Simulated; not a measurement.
InHg under compression and expansion

```cif
data_structure
_symmetry_space_group_name_H-M 'P 1'
_symmetry_Int_Tables_number 1
_cell_length_a 4.8497
_cell_length_b 4.8497
_cell_length_c 4.8497
_cell_angle_alpha 43.218
_cell_angle_beta 43.218
_cell_angle_gamma 43.218
_cell_volume 48.50
loop_
_atom_site_label
_atom_site_type_symbol
_atom_site_fract_x
_atom_site_fract_y
_atom_site_fract_z
_atom_site_occupancy
In1 In 0.50000 0.50000 0.50000 1
Hg1 Hg 0.00000 0.00000 0.00000 1
```

The runs use the primitive cell with vectors (1.786, 1.031, 4.389), (-1.786, 1.031, 4.389), (0.000, -2.062, 4.389) Å, to which the k mesh refers.

The conventional cell has a = 3.572 Å, b = 3.572 Å, c = 13.168 Å, α = 90.00°, β = 90.00°, γ = 120.00°. Around In (atom 1) lie 6 Hg at 3.01 Å. Around Hg (atom 2) lie 6 In at 3.01 Å.

The cell is COD entry 2106113, as deposited and not checked against the literature; nothing was relaxed.

Spin–orbit coupling is left out, though it moves levels of the heavy atoms by tenths of an eV or more.

Methods: DFT, PBE, all-electron LAPW, scalar-relativistic; DFT, PBE, PAW with the program's default frozen-core files, scalar-relativistic.

For LAPW: a Γ-centred 11×11×11 k mesh, Fermi–Dirac smearing of 0.05 eV, basis error target 1 meV/atom, no spin polarisation. PAW takes a cutoff of 420 eV at this cell. The runs share mesh, smearing and spin set-up. Plane-wave (PAW) pressures include the program's estimate of the Pulay term.

The cell above is scaled evenly, with fractional coordinates and shape held.

| V/V(cell) | V (Å³/atom) | P, LAPW (GPa) | P, PAW (GPa) | free energy over the lowest listed, PAW (meV/atom) |
| --- | --- | --- | --- | --- |
| 0.9600 | 23.281 | 6.94 | 6.94 | 56.5 |
| 0.9800 | 23.766 | 5.69 | 5.69 | 37.4 |
| 1.0000 | 24.251 | 4.59 | 4.59 | 21.9 |
| 1.0200 | 24.736 | 3.60 | 3.60 | 9.5 |
| 1.0400 | 25.221 | 2.71 | 2.71 | 0.0 |

Run times: 10 timed runs behind this (inputs of 2 atoms) needed 9.7 to 68 s of wall time each (median 35 s), on one thread of Arm Neoverse V1. Launch command: `dft run input.yaml --threads 1 --pin off --max-ram 2048MiB --backend cpu --events-out ev --progress --plain --runs-dir out`. The hosts were shared, so the times are rough. The program was a development build.
